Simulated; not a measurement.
Runs of the program on ZnCu2SnS4. It takes space group I-4 (No. 82, tetragonal). The conventional cell has a = 5.434 Å, b = 5.434 Å, c = 10.850 Å, α = 90.00°, β = 90.00°, γ = 90.00°. Around Sn (site symmetry -4) lie 4 S at 2.41 Å. Zn (site symmetry -4) has 4 S at 2.33 Å as nearest neighbours. Cu (site symmetry -4) is surrounded by 4 S at 2.33 Å. Around Cu (site symmetry -4) lie 4 S at 2.33 Å. S (site symmetry 1) is surrounded by 1 Zn at 2.33 Å and 2 Cu at 2.33 Å and 1 Sn at 2.41 Å.

```csv
task,level,cell,k mesh,cutoff (eV),smearing,points for each segment of the path,level,run kind,gap on the mesh (eV),pressure (GPa),largest force (eV/Å)
single point,PBE,as given,7 × 7 × 7,420,fermi-dirac 0.05 eV,-,-,-,0.29,2.1,0.62
band structure,r2SCAN,as given,7 × 7 × 7,500,fermi-dirac 0.05 eV,10,-,-,(b),-0.2,(a)
relaxation of cell and atoms,LDA,relaxed,7 × 7 × 7,420,fermi-dirac 0.05 eV,-,-,-,0.14,0.0,-
band structure,PBEsol,as given,6 × 6 × 6,420,fixed,-,pbesol,scf,0.23,-1.7,0.66
band structure,PBEsol,as given,7 × 7 × 7,420,fermi-dirac 0.05 eV,10,-,-,0.23,-1.7,0.66
```

Alike in all rows: potentials or basis built-in PAW; no spin polarisation.

Q: Estimate the missing entries.

A: (a) 0.45; (b) 0.60.

Caveats: spin-orbit coupling is left out, which moves the levels of the heavy elements; the PAW data sets come from PBE, with cores solved anew for the run's functional, which leaves a small shift of forces and pressure (some runs); odd divisions of the mesh miss points on the zone boundary, where band edges often lie, so the gap on the mesh can be too wide (some runs); the plane-wave basis is chosen anew once the cell has moved, so the energies of steps on either side of that aren't comparable (some runs).

A k mesh can miss the band edges, and the runs leave out spin-orbit coupling on Sn.

Not every run made on this cell is shown here.

Wall times with 8 atoms in the input: PBE single point, 12 s on 4 threads; PBEsol band structure (2 runs), 16 to 58 s each on 2 to 4 threads; r2SCAN band structure, 68 s on 4 threads; LDA cell relaxation, 76 s on 4 threads. They ran on various AMD EPYC, Arm Neoverse and Intel Xeon processors. Launch command of the longest: `dft run input.yaml --threads 4 --pin off --max-ram 11264MiB --backend cpu --events-out ev --progress --plain --runs-dir out`. This isn't a like-for-like benchmark. The hosts were shared with other jobs. The program was a development build.
